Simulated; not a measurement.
Cu2O (Cuprite):

```
CELL_PARAMETERS angstrom
4.26000 0.00000 0.00000
0.00000 4.26000 0.00000
0.00000 0.00000 4.26000
ATOMIC_POSITIONS crystal
Cu 0.75000 0.25000 0.75000
Cu 0.75000 0.75000 0.25000
Cu 0.25000 0.75000 0.75000
Cu 0.25000 0.25000 0.25000
O 0.50000 0.50000 0.50000
O 0.00000 0.00000 0.00000
```

```yaml
Program: an electronic-structure code
Task: relaxation of cell and atoms
Functional: LDA
Potentials_or_basis: built-in PAW
Cutoff: "420 eV (not typed: the program's choice for these potentials)"
k_mesh: 6 × 6 × 6
Occupations: fermi-dirac, width 0.05 eV
Spin: no spin polarisation
```

At the start: volume 12.88 Å³/atom.

Question: How do energy, volume and symmetry change on relaxing?

Answer: It ends after 7 steps and the volume is 12.06 Å³/atom (-6.4 %); space group Pn-3m (No. 224, to 0.05 Å).

Step by step:
| step | energy change (eV) | largest force (eV/Å) | volume (Å³) |
| --- | --- | --- | --- |
| 1 | 0.0000 | 0.0000 | 77.31 |
| 2 | -0.1073 | 0.0000 | 74.87 |
| 3 | -0.1509 | 0.0000 | 72.17 |
| 4 | -0.1504 | 0.0000 | 72.47 |
| 5 | -0.1391 | 0.0000 | 72.47 |
| 6 | -0.1396 | 0.0000 | 72.34 |
| 7 | -0.1390 | 0.0000 | 72.34 |

Final structure:
```
Cu O
1.0
     4.16662    0.00000    0.00000
     0.00000    4.16662    0.00000
     0.00000    0.00000    4.16662
Cu O
4 2
Cartesian
  3.1250 1.0417 3.1250
  3.1250 3.1250 1.0417
  1.0417 3.1250 3.1250
  1.0417 1.0417 1.0417
  2.0833 2.0833 2.0833
  0.0000 0.0000 0.0000
```

Caveat: the plane-wave basis is chosen anew once the cell has moved, so the energies of steps on either side of that aren't comparable; the pressure holds a Pulay correction of +0.5 GPa for the finite cutoff; the PAW data sets come from PBE, with cores solved anew for the run's functional, which leaves a small shift of forces and pressure.

The LDA cell relaxation behind this (6 atoms in its input) took 33 s on 2 threads of Intel Xeon at 2.5 GHz (Skylake/Cascade Lake), with a peak memory of 0.41 GiB. Launch command: `dft run input.yaml --threads 2 --pin off --max-ram 5632MiB --backend cpu --events-out ev --progress --plain --runs-dir out`. The host was shared, and the program was a development build.
